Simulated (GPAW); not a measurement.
TaNi3:

```xyz
4
Lattice="-1.8135 1.8135 3.7275 1.8135 -1.8135 3.7275 1.8135 1.8135 -3.7275" Properties=species:S:1:pos:R:3 pbc="T T T"
Ta    0.0000    0.0000    0.0000
Ni    0.0000    0.0000    3.7275
Ni    1.8135    0.0000    1.8638
Ni    0.0000    1.8135    1.8638
```

Base run:

| Quantity | Value |
| --- | --- |
| Program | GPAW 26.7.0 |
| Functional | LDA |
| Potentials or basis | the program's PAW data sets (release 1.2.1) made for this functional |
| Cutoff | 600 eV |
| Basis | pw |
| k mesh | 7 × 7 × 7 |
| Occupations | fermi-dirac, width 0.05 eV |
| Spin | collinear spin, ferromagnetic start |
| Starting moments | [0.0, 1.0, 1.0, 1.0] μB |

Its results: pressure -12.6 GPa; net moment 0.00 μB per cell.

**Question.** The run is repeated on the same cell with these changes: functional from LDA to PBEsol; potentials or basis from the program's PAW data sets (release 1.2.1) made for this functional to PAW data sets generated in the run's folder for this functional. What comes out?

**Answer.** Pressure -5.0 GPa; net moment 0.00 μB per cell.

Caveats: the stock nickel data set gives pressures a few GPa off other programs.

Not every run made on this cell is shown here.

Wall-clock times with 4 atoms in the input: LDA band structure, 7.7 min; PBEsol band structure, 8.2 min. They ran on one thread of Arm Neoverse V2. The times give a sense of scale, and aren't a controlled comparison. The hosts were shared with other jobs.
